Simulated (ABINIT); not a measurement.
# TiTeSe (P3m1) in ABINIT: band structure with r2SCAN

Aim: the band structure of TiTeSe with r2SCAN.

All numbers are computed with ABINIT 10.8.3 (patched build); they aren't measurements. Logs are shortened: lines on timing, memory, paths and dates and some standing lists are left out, and cuts for length are marked. The log counts tension as positive stress, the text compression.

### 1 The crystal as given

It takes space group P3m1 (No. 156, trigonal). Conventional cell: a = 3.685 Å, b = 3.685 Å, c = 6.635 Å, α = 90.00°, β = 90.00°, γ = 120.00°. Te (site symmetry 3m) has 3 Ti at 2.79 Å as nearest neighbours. Around Se (site symmetry 3m) lie 3 Ti at 2.54 Å. Ti (site symmetry 3m) is surrounded by 3 Se at 2.54 Å and 3 Te at 2.79 Å.

The cell comes from a database or a generator and needn't be the stable form of this composition.

### 2 Band structure, r2SCAN

run.abi

```
# Datasets: ground state, then fixed potential
ndtset 2

# Pseudopotentials
pp_dirpath "./"
pseudos "Te.GGA_PBE-JTH.xml, Se.GGA_PBE-JTH.xml, Ti.GGA_PBE-JTH.xml"

# Structure
acell 3.6851279116 3.6851279116 6.6347506049 Angstrom
rprim
     1.0000000000     0.0000000000     0.0000000000
    -0.5000000000     0.8660254038     0.0000000000
     0.0000000000     0.0000000000     1.0000000000
ntypat 3
znucl 52 34 22
natom 3
typat 1 2 3
xred
     0.6666666667     0.3333333333     0.2516679400
     0.3333333333     0.6666666667     0.7696176800
     0.0000000000     0.0000000000     0.9787153900

# Plane-wave basis
ecut 18.0
pawecutdg 36.0

# Exchange and correlation
ixc -497498
usekden 1
pawxcdev 0

# Bands and occupations
occopt 3
tsmear 0.05 eV

# SCF cycle
nstep 100

# Output
iomode 3
prtwf 0
prteig 0
prtebands 0
enunit 1
prtden1 1
prtkden1 1

# Dataset 1
kptopt1 1
ngkpt1 8 8 4
nshiftk1 1
shiftk1 0.0 0.0 0.0
nband1 16
tolvrs1 1.0e-7

# Dataset 2: bands along G-M-K-G-A-L-H-A
iscf2 -2
getden2 1
getkden2 1
nband2 22
nbdbuf2 4
tolwfr2 1.0e-11
kptopt2 -7
ndivsm2 5
prteig2 1
prtvol2 -3
kptbounds2
     0.0000000000     0.0000000000     0.0000000000
     0.5000000000     0.0000000000     0.0000000000
     0.3333333333     0.3333333333     0.0000000000
     0.0000000000     0.0000000000     0.0000000000
     0.0000000000     0.0000000000     0.5000000000
     0.5000000000     0.0000000000     0.5000000000
     0.3333333333     0.3333333333     0.5000000000
     0.0000000000     0.0000000000     0.5000000000
```

Potentials or basis: JTH PAW PBE v2.0.

Started as:

```console
> abinit run.abi > log 2>&1
```

run.abo:

```text
.Version 10.8.3 of ABINIT
 DATASET    1 : space group P3 m 1 (#156); Bravais hP (primitive hexag.)
================================================================================
 Values of the parameters that define the memory need for DATASET  1.
     intxc =       0    ionmov =       0      iscf =      17    lmnmax =      18
     lnmax =       6     mgfft =      48  mpssoang =       3    mqgrid =    3387
     natom =       3  nloc_mem =       2    nspden =       1   nspinor =       1
    nsppol =       1      nsym =       6    n1xccc =       1    ntypat =       3
    occopt =       3   xclevel =       2
       mpw =        1941          nfft =       43200          nkpt =          35
 PAW method is used; the additional fine FFT grid is defined by:
   mgfftf=        72    nfftf =    115200
================================================================================
================================================================================

 DATASET    2 : space group P3 m 1 (#156); Bravais hP (primitive hexag.)
================================================================================
 Values of the parameters that define the memory need for DATASET  2.
     intxc =       0    ionmov =       0      iscf =      -2    lmnmax =      18
     lnmax =       6     mgfft =      48  mpssoang =       3    mqgrid =    3387
     natom =       3  nloc_mem =       2    nspden =       1   nspinor =       1
    nsppol =       1      nsym =       6    n1xccc =       1    ntypat =       3
    occopt =       3   xclevel =       2
       mpw =        1945          nfft =       43200          nkpt =          62
 PAW method is used; the additional fine FFT grid is defined by:
   mgfftf=        72    nfftf =    115200
================================================================================
================================================================================

--------------------------------------------------------------------------------
------------- Echo of variables that govern the present computation ------------
--------------------------------------------------------------------------------
 -outvars: echo values of preprocessed input variables --------
            acell      6.9638824919E+00  6.9638824919E+00  1.2537861557E+01 Bohr
              amu      1.27600000E+02  7.89600000E+01  4.78800000E+01
             ecut      1.80000000E+01 Hartree
           enunit           1
           getden1          0
           getden2          1
          getkden1          0
          getkden2          1
             iscf1         17
             iscf2         -2
              ixc     -497498
           jdtset        1    2
           kptopt1          1
           kptopt2         -7
         kptrlatt        8    0    0      0    8    0      0    0    4
          kptrlen1     5.01514462E+01
          kptrlen2     3.00000000E+01
            natom           3
            nband1         16
            nband2         22
           nbdbuf1          0
           nbdbuf2          4
           ndtset           2
           ndivsm1          0
           ndivsm2          5
            ngfft          30      30      48
          ngfftdg          40      40      72
             nkpt1         35
             nkpt2         62
            nstep         100
             nsym           6
           ntypat           3
           occopt           3
        pawecutdg      3.60000000E+01 Hartree
         pawxcdev           0
        prtebands           0
           prteig1          0
           prteig2          1
          prtkden           1
           prtvol1          0
           prtvol2         -3
            prtwf           0
            rprim      1.0000000000E+00  0.0000000000E+00  0.0000000000E+00
                      -5.0000000000E-01  8.6602540380E-01  0.0000000000E+00
                       0.0000000000E+00  0.0000000000E+00  1.0000000000E+00
           shiftk1     0.00000000E+00  0.00000000E+00  0.00000000E+00
           shiftk2     5.00000000E-01  5.00000000E-01  5.00000000E-01
          spgroup         156
           tolvrs1     1.00000000E-07
           tolvrs2     0.00000000E+00
           tolwfr1     0.00000000E+00
           tolwfr2     1.00000000E-11
           tsmear      1.83746611E-03 Hartree
            typat      1  2  3
          usekden           1
           useylm           1
           xangst      1.8425639560E+00  1.0638047958E+00  1.6697540171E+00
                       1.8425630114E-10  2.1276095917E+00  5.1062213679E+00
                       1.8425641083E-10 -1.0638048839E-10  6.4935325258E+00
            xcart      3.4819412463E+00  2.0102997155E+00  3.1553777900E+00
[... 267 lines left out ...]
 Non-SCF case, kpt    1 (  0.00000  0.00000  0.00000), residuals and eigenvalues=
  9.73E-12  2.99E-12  5.34E-12  7.22E-12  7.06E-12  6.54E-12  9.58E-12  5.54E-12
  7.36E-12  1.58E-12  4.07E-12  3.89E-12  2.88E-12  6.72E-12  2.66E-12  3.61E-12
  5.28E-12  2.34E-12  7.01E-12  9.73E-12  3.80E-08  1.07E-05
 -2.2691E+00 -1.3567E+00 -1.3567E+00 -1.3555E+00 -5.7487E-01 -4.9863E-01
 -2.4884E-01 -1.5316E-01 -1.5316E-01 -7.8854E-02 -4.2280E-02 -4.2280E-02
 -2.6763E-02 -2.6763E-02 -2.1636E-02  6.7139E-02  6.7139E-02  1.3335E-01
  1.9467E-01  2.7334E-01  2.7334E-01  2.9716E-01
 Non-SCF case, kpt    2 (  0.05000  0.00000  0.00000), residuals and eigenvalues=
  9.35E-12  4.63E-12  3.10E-12  8.97E-12  7.12E-12  7.58E-12  6.02E-12  7.72E-12
  8.03E-12  1.26E-12  9.92E-12  7.70E-12  7.28E-12  4.45E-12  9.57E-12  6.51E-12
[... 471 lines left out ...]
  2.36E-12  5.35E-12  3.38E-12  9.95E-12  2.78E-12  7.46E-12  2.72E-12  3.94E-12
  6.28E-12  1.70E-12  7.49E-12  2.68E-09  1.94E-08  3.39E-08
 -2.2691E+00 -1.3567E+00 -1.3567E+00 -1.3555E+00 -5.7106E-01 -5.0515E-01
 -2.0548E-01 -1.6265E-01 -1.5243E-01 -1.4052E-01 -5.1326E-02 -4.9525E-02
 -3.1489E-02 -2.5006E-02 -5.2031E-03  6.7580E-02  7.2122E-02  1.6748E-01
  2.3982E-01  2.6712E-01  2.7418E-01  2.8214E-01
 Non-SCF case, kpt   62 (  0.00000  0.00000  0.50000), residuals and eigenvalues=
  5.11E-12  6.92E-12  2.96E-12  6.68E-12  3.43E-12  1.82E-12  1.29E-12  3.39E-12
  2.90E-12  1.04E-12  7.20E-12  2.08E-12  3.62E-12  8.26E-12  1.44E-12  5.42E-12
  9.02E-12  4.84E-12  1.10E-11  2.77E-10  1.54E-09  4.49E-07
 -2.2691E+00 -1.3567E+00 -1.3567E+00 -1.3555E+00 -5.7171E-01 -5.0597E-01
 -2.0640E-01 -1.5252E-01 -1.5252E-01 -1.5009E-01 -4.2632E-02 -4.2632E-02
 -3.0679E-02 -3.0679E-02 -1.0375E-02  7.3944E-02  7.3944E-02  1.6107E-01
  2.3538E-01  2.7125E-01  2.7125E-01  2.8122E-01

Result for kinetic energy density :

--------------------------------------------------------------------------------
 Total kinetic energy density [Ha/Bohr^3]
)     Maximum=    1.2028E+00  at reduced coord.    0.0000    0.0000    0.9722
)     Minimum=    7.4053E-04  at reduced coord.    0.0000    0.0000    0.5278
   Integrated=    1.3566E+01
--------------------------------------------------------------------------------

--- !ResultsGS
iteration_state: {dtset: 2, }
comment   : Summary of ground state results
lattice_vectors:
- [  6.9638825,   0.0000000,   0.0000000, ]
- [ -3.4819412,   6.0308991,   0.0000000, ]
- [  0.0000000,   0.0000000,  12.5378616, ]
lattice_lengths: [   6.96388,    6.96388,   12.53786, ]
lattice_angles: [ 90.000,  90.000, 120.000, ] # degrees, (23, 13, 12)
lattice_volume:   5.2657104E+02
convergence: {deltae:  0.000E+00, res2:  0.000E+00, residm:  9.971E-12, diffor:  0.000E+00, }
etotal    :  -4.02406669E+01
entropy   :   0.00000000E+00
fermie    :  -5.38793780E-02
cartesian_stress_tensor: null
pressure_GPa: null
xred      :
- [  6.6667E-01,   3.3333E-01,   2.5167E-01, Te]
- [  3.3333E-01,   6.6667E-01,   7.6962E-01, Se]
- [  3.3333E-11,  -3.3333E-11,   9.7872E-01, Ti]
cartesian_forces: null
force_length_stats: {min: null, max: null, mean: null, }
...

 Integrated electronic density in atomic spheres:
 ------------------------------------------------
 Atom  Sphere_radius  Integrated_density
    1        2.31107          3.15214301
    2        2.21132          4.01619038
    3        2.30803         10.05305363

================================================================================

 ----iterations are completed or convergence reached----

 Mean square residual over all n,k,spin=   46.999E-13; max=  99.714E-13
 reduced coordinates (array xred) for    3 atoms
       0.666666666700      0.333333333300      0.251667940000
       0.333333333367      0.666666666633      0.769617680000
       0.000000000033     -0.000000000033      0.978715390000

 cartesian coordinates (angstrom) at end:
    1      1.84256395598426     1.06380479579297     1.66975401714894
    2      0.00000000018426     2.12760959169231     5.10622136792173
    3      0.00000000018426    -0.00000000010638     6.49353252582744
 length scales=  6.963882491863  6.963882491863 12.537861556962 bohr
              =  3.685127911600  3.685127911600  6.634750604900 angstroms
 Eigenvalues (   eV  ) for nkpt=  62  k points:
 kpt#   1, nband= 22, wtk=  1.00000, kpt=  0.0000  0.0000  0.0000 (reduced coord)
 -61.74466  -36.91736  -36.91736  -36.88397  -15.64289  -13.56849   -6.77125   -4.16761
  -4.16761   -2.14572   -1.15050   -1.15050   -0.72826   -0.72826   -0.58875    1.82694
   1.82694    3.62872    5.29711    7.43790    7.43790    8.08607
 kpt#   2, nband= 22, wtk=  1.00000, kpt=  0.0500  0.0000  0.0000 (reduced coord)
 -61.74456  -36.91880  -36.91769  -36.88366  -15.62199  -13.54824   -6.73755   -4.24118
  -4.16409   -2.11942   -1.38307   -1.30498   -0.84397   -0.59429   -0.42272    1.67588
   1.79504    3.80350    5.47874    7.33149    7.56223    8.16175
 kpt#   3, nband= 22, wtk=  1.00000, kpt=  0.1000  0.0000  0.0000 (reduced coord)
 -61.74426  -36.92301  -36.91865  -36.88276  -15.56082  -13.48794   -6.63750   -4.43559
  -4.15505   -2.10146   -1.92763   -1.56931   -0.90872   -0.39481   -0.28840    1.38581
   1.71888    4.20946    5.86236    7.13310    7.90846    8.37053
 kpt#   4, nband= 22, wtk=  1.00000, kpt=  0.1500  0.0000  0.0000 (reduced coord)
 -61.74379  -36.92952  -36.92014  -36.88138  -15.46397  -13.38897   -6.47442   -4.69992
  -4.14463   -2.69323   -2.06275   -1.83362   -0.97219   -0.24613   -0.24139    1.18968
   1.64244    4.66373    6.03700    7.15722    8.11614    8.42850
 kpt#   5, nband= 22, wtk=  1.00000, kpt=  0.2000  0.0000  0.0000 (reduced coord)
[... 217 lines left out ...]
  -4.15370   -3.35971   -2.51611   -2.00597   -0.85278   -0.31295    0.19437    1.11110
   1.57684    5.47820    6.61811    6.93271    7.48366    8.18304
 kpt#  60, nband= 22, wtk=  1.00000, kpt=  0.0556  0.0556  0.5000 (reduced coord)
 -61.74429  -36.92256  -36.91860  -36.88286  -15.48720  -13.67893   -5.51920   -4.73386
  -4.14436   -3.56425   -1.91612   -1.66300   -0.86132   -0.46825    0.05951    1.46507
   1.81339    4.96982    6.72125    7.11720    7.36234    8.01703
 kpt#  61, nband= 22, wtk=  1.00000, kpt=  0.0278  0.0278  0.5000 (reduced coord)
 -61.74457  -36.91870  -36.91767  -36.88369  -15.53923  -13.74576   -5.59144   -4.42605
  -4.14772   -3.82373   -1.39665   -1.34764   -0.85687   -0.68045   -0.14158    1.83894
   1.96254    4.55750    6.52584    7.26869    7.46075    7.67732
 kpt#  62, nband= 22, wtk=  1.00000, kpt=  0.0000  0.0000  0.5000 (reduced coord)
 -61.74466  -36.91736  -36.91736  -36.88398  -15.55699  -13.76819   -5.61636   -4.15028
  -4.15028   -4.08412   -1.16008   -1.16008   -0.83481   -0.83481   -0.28231    2.01213
   2.01213    4.38292    6.40506    7.38106    7.38106    7.65247

== END DATASET(S) ==============================================================
================================================================================

 -outvars: echo values of variables after computation  --------
            acell      6.9638824919E+00  6.9638824919E+00  1.2537861557E+01 Bohr
           etotal1    -4.0240666852E+01
            fcart1     6.1865379866E-28 -1.0715398116E-27  6.1359230135E-04
                      -9.2798069800E-28  1.6073097173E-27 -1.4862552068E-04
                       3.0932689933E-28 -5.3576990578E-28 -4.6496678068E-04
            rprim      1.0000000000E+00  0.0000000000E+00  0.0000000000E+00
                      -5.0000000000E-01  8.6602540380E-01  0.0000000000E+00
                       0.0000000000E+00  0.0000000000E+00  1.0000000000E+00
           strten1     2.7485795810E-05  2.7485795290E-05  2.7064339930E-05
                       0.0000000000E+00  0.0000000000E+00  0.0000000000E+00
           xangst      1.8425639560E+00  1.0638047958E+00  1.6697540171E+00
                       1.8425630114E-10  2.1276095917E+00  5.1062213679E+00
                       1.8425641083E-10 -1.0638048839E-10  6.4935325258E+00
             xred      6.6666666670E-01  3.3333333330E-01  2.5166794000E-01
                       3.3333333337E-01  6.6666666663E-01  7.6961768000E-01
                       3.3333336091E-11 -3.3333336091E-11  9.7871539000E-01
 Calculation completed.
```

It took 5.6 min on 1 thread of Arm Neoverse V1, shared host; peak memory 0.19 GiB.

What came out:

| Quantity | Value |
| --- | --- |
| Free energy | -1095.0043 eV |
| Pressure | -0.8 GPa |
| Largest force | 0.032 eV/Å |
| Band gap on the k mesh | none (metal or under the smearing width) |
| Valence electrons inside the program's atomic spheres | Te 3.15; Se 4.02; Ti 10.05 |

Forces in eV/Å, atoms in the order of the input:
```
Te   0.000  0.000  0.032
Se   0.000  0.000 -0.008
Ti   0.000  0.000 -0.024
```

Levels at the corners of the path, in eV from the Fermi level:
```
point  band 9  band 10  band 11  band 12  band 13  band 14  band 15  band 16
    Γ   -2.70    -0.68     0.32     0.32     0.74     0.74     0.88     3.29
    M   -3.05    -2.77    -2.49    -1.18     0.10     1.16     1.51     2.74
    K   -3.98    -2.88    -2.84    -2.41     1.01     1.21     1.42     2.01
    Γ   -2.70    -0.68     0.32     0.32     0.74     0.74     0.88     3.29
    A   -2.68    -2.62     0.31     0.31     0.63     0.63     1.18     3.48
    L   -2.86    -2.83    -1.71    -1.02    -0.05     1.16     1.48     2.89
    H   -4.23    -3.29    -2.33    -2.22     0.98     1.07     1.12     2.45
    A   -2.68    -2.62     0.31     0.31     0.63     0.63     1.18     3.48
```

Caveat: totals of a meta-GGA on PAW files have another zero than those of a GGA; the PAW data sets were made with another functional, which shifts forces and pressure a little; spin-orbit coupling is left out, which moves the levels of the heavy elements.
